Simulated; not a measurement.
# SnO$_{2}$: the gap under pressure

SnO$_{2}$, P4_2/mnm, a = 4.723 Å, c = 3.190 Å. The program: LDA, PAW, 420 eV, Γ-centred 6×6×8 mesh on 6 atoms, Gaussian smearing 0.02 eV; no spin polarisation. Cell and atoms are relaxed at each pressure, and no other structure is tried, so the rows at high pressure may lie past a change of phase. The gap is sought over the whole zone. The pressures are the targets, met within 0.01 GPa.

```
P (GPa) gap y (eV)
   -2.0       1.054
    0.0       1.161
    2.0       1.265
    5.0       1.416
   10.0       1.654
   20.0           ?
   40.0       3.149
```

**Question.** Fit y = E0 + αP + βP² to the other rows and predict the missing gap.

**Answer.** Least squares on the rows shown. y = 1.1600 + 0.050116 P − 9.9474×10⁻⁶ P². So α = 50.1 meV/GPa at zero pressure. With a term in P³ added, the coefficient of P becomes 0.05285, 5 % more, which shows how far this figure hangs on the form. At P = 20.0 the fit asked for gives 2.158 eV. The run gave 2.093 eV, so the fit is 0.065 eV too high, 3.1 % of the span of the series, against an rms of 0.005 eV on the fitted rows. With a term in P³ added, a fit to the same known rows predicts 2.113 eV, so most of the miss is curvature that the known rows already hold. Also, among the fitted rows a band edge sits at another point of the zone at 40 GPa than at zero pressure, so one curve spans more than one gap, which can bend the series.

The mesh isn't the same in all rows (6×6×8, 6×6×10). Semilocal functionals give gaps under the measured ones; changes of the gap mostly carry over better.

Run times: 13 of the runs behind this (inputs of 6 atoms) needed 11 s to 1.9 min of wall time each (median 25 s), on one thread of AMD EPYC 7R13 (Zen 3) or Intel Xeon Platinum 8375C (Ice Lake). For example: LDA cell relaxation, 25 s. Launch command: `dft run input.yaml --threads 1 --pin off --max-ram 2560MiB --backend cpu --events-out ev --progress --plain --runs-dir out`. The hosts were shared, and the program was a development build.
